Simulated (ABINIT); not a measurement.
Here is an ABINIT 10.8.3 (patched build) calculation.

File run.abi:

```
pp_dirpath "./"
pseudos "Pb.upf, Ca.upf, O.upf"

acell 8.9258449016 8.9258449016 8.9258449016
rprim
     1.0000000000     0.0000000000     0.0000000000
     0.0000000000     1.0000000000     0.0000000000
     0.0000000000     0.0000000000     1.0000000000
ntypat 3
znucl 82 20 8
natom 5
typat 1 2 2 2 3
xred
     0.0000000000     0.0000000000     0.0000000000
     0.5000000000     0.5000000000     0.0000000000
     0.5000000000     0.0000000000     0.5000000000
     0.0000000000     0.5000000000     0.5000000000
     0.5000000000     0.5000000000     0.5000000000
chkprim 0
chksymtnons 0
tolsym 1.0e-6

ecut 42.0

kptopt 1
ngkpt 4 4 4
nshiftk 1
shiftk 0.0 0.0 0.0

ixc 7

nband 30
occopt 3
tsmear 0.05 eV

nstep 100
tolvrs 1.0e-10

iomode 3
prtwf 0
prteig 0
prtebands 0
enunit 2
prtvol 2
prtden 1
prtvha 1
prtvclmb 1
prtpot 1
prtelf 1
```

Potentials or basis: PseudoDojo NC SR LDA v0.4.1 standard.

Launch:

```sh
$ abinit run.abi > log 2>&1
```

(1) What does it give for the pressure?

(2) Estimate the band gap on the k mesh.

Answers

(1) 0.0 GPa.

(2) none (metal or under the smearing width).

Timing: the LDA single point behind this (5 atoms in its input) took 2.3 min of wall time on one thread of Arm Neoverse V1. The host was shared, so the time is rough.
